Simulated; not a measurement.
YbSi2: reading a single point

```xyz
3
Lattice="1.9055 3.3005 0.0000 -1.9055 3.3005 0.0000 0.0000 0.0000 4.1455" Properties=species:S:1:pos:R:3 pbc="T T T"
Yb    0.0000    0.0000    0.0000
Si   -0.0002    2.2004    2.0728
Si   -0.0002    4.4005    2.0728
```

The numbers come from plane-wave PAW DFT: PBE, no spin polarisation, 420 eV, 7×7×6 Γ-centred k points, fermi-dirac occupations (width 0.1 eV). Nothing was relaxed.

Stress: The pressure is 10.9 GPa (compression positive), so with the atoms held at these fractions the cell would first expand. The principal stresses -1.6, 17.1, 17.1 GPa differ, so its shape would change too.
Forces: Nearly at rest: the largest force is 0.004 eV/Å.
Charges: Bader charges in e: Yb +1.25, Si -0.62. In the mean Yb gives up most and Si takes most.
Formation energy: -0.35 eV an atom against the elements' usual phases (free molecules for gases, crystals otherwise, with no correction for O₂ or N₂), so it is bound against them; other compounds may still compete. Relaxing would lower it.
Electronic structure: It is a metal, with about 0.93 states/eV a cell as the mean within 0.25 eV of the Fermi level, mostly Yb f (31 %), Yb d (28 %) and Si p (27 %).

Origin: a database entry at a rescaled volume. Caveats: no spin polarisation, so a magnetic state may lie lower; atoms or cell far from equilibrium; f levels without a U or exact exchange are poorly placed.

The run behind this (3 atoms in its input) took 36 s of wall time on one thread (processor not recorded). The program was a development build.
